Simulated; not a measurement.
A first try at a scan of one input key of KF, space group Pm-3m, using the DFT code, driven from Python.

`kf.xyz`
```text
2
Lattice="3.258955 0.0 0.0 0.0 3.258955 0.0 0.0 0.0 3.258955" Properties=species:S:1:pos:R:3 pbc="T T T"
K     0.00000000    0.00000000    0.00000000
F     1.62947750    1.62947750    1.62947750
```

The script, `edit.py`:
```python
'''Keys set on an Input object, for KF.'''

import dft as az


def main() -> None:
    structure = az.Crystal.from_extxyz('kf.xyz')

    model = (
        structure.calculation()
        .occupations('fixed')
        .functional('lda')
        .kpoints(6, 6, 6)
        .basis(34 * az.Ry)
        .charge(0.5)
        .scf(max_iterations=70)
        .band_table()
    )
    typed = model.input()
    rows = []
    for value in [0.0001, 1e-06, 1e-08]:
        edited = typed.set(az.key.scf.convergence.dr2_threshold, value)
        report = az.Session.from_dict(edited).plan().execute().report
        rows.append((value, report['free_energy_ev'], report['n_iterations'], len(report['eigenvalues_ev'][0]) if 'eigenvalues_ev' in report else 0))
    print('  threshold eV            F eV      iterations    bands listed')
    for row in rows:
        print(f'{str(row[0]):>14s}  {row[1]:14.5f}  {row[2]:14d}  {row[3]:14d}')
    print(edited.to_yaml())


if __name__ == '__main__':
    main()
```

```console
$ python edit.py
Traceback (most recent call last):
  File "edit.py", line 32, in <module>
    main()
    ~~~~^^
  File "edit.py", line 23, in main
    report = az.Session.from_dict(edited).plan().execute().report
             ~~~~~~~~~~~~~~~~~~~~^^^^^^^^
dft.RefusalError: inconsistent input (total_charge, scf.occupations.method): 0.5 gives a fractional electron count (15.500) which fixed/explicit occupations and the σ = 0 step fill (a smearing width below the step floor) cannot realise — use a smearing method with a finite width, such as fermi_dirac, or give a charge that leaves a whole count
```

What is wrong, and how is it mended?

The fault: the net charge is wrong for this system. The change:

```diff
--- before
+++ after
@@ -14,3 +14,2 @@
         .basis(34 * az.Ry)
-        .charge(0.5)
         .scf(max_iterations=70)
```

With that change:

`python edit.py` gives:
```text
  threshold eV            F eV      iterations    bands listed
        0.0001     -2292.57095               6              12
         1e-06     -2292.57095               6              12
         1e-08     -2292.57095               7              12
crystal:
  lattice:
    - [3.258955, 0.0, 0.0]
    - [0.0, 3.258955, 0.0]
    - [0.0, 0.0, 3.258955]
  atoms:
    - { symbol: K, position: [0.0, 0.0, 0.0] }
    - { symbol: F, position: [0.5, 0.5, 0.5] }
basis:
  ecutwfc: 462.593566181796
kpoints:
  mp_grid:
    grid: [6, 6, 6]
hamiltonian:
  xc: lda
scf:
  max_iter: 70
  occupations:
    method: fixed
  convergence:
    dr2_threshold: 1.0e-08
output:
  eigenvalues: true
```

Caveats:
- Total energies depend on the potentials; only differences at equal settings carry meaning. A total without «per atom» is that of the cell as typed.
- This cell is a computed structure, which may not be the phase found in nature.
- Hardware and time: 2.6 s on 1 thread of Arm Neoverse V1, with other jobs on the host, peak memory 0.31 GiB.
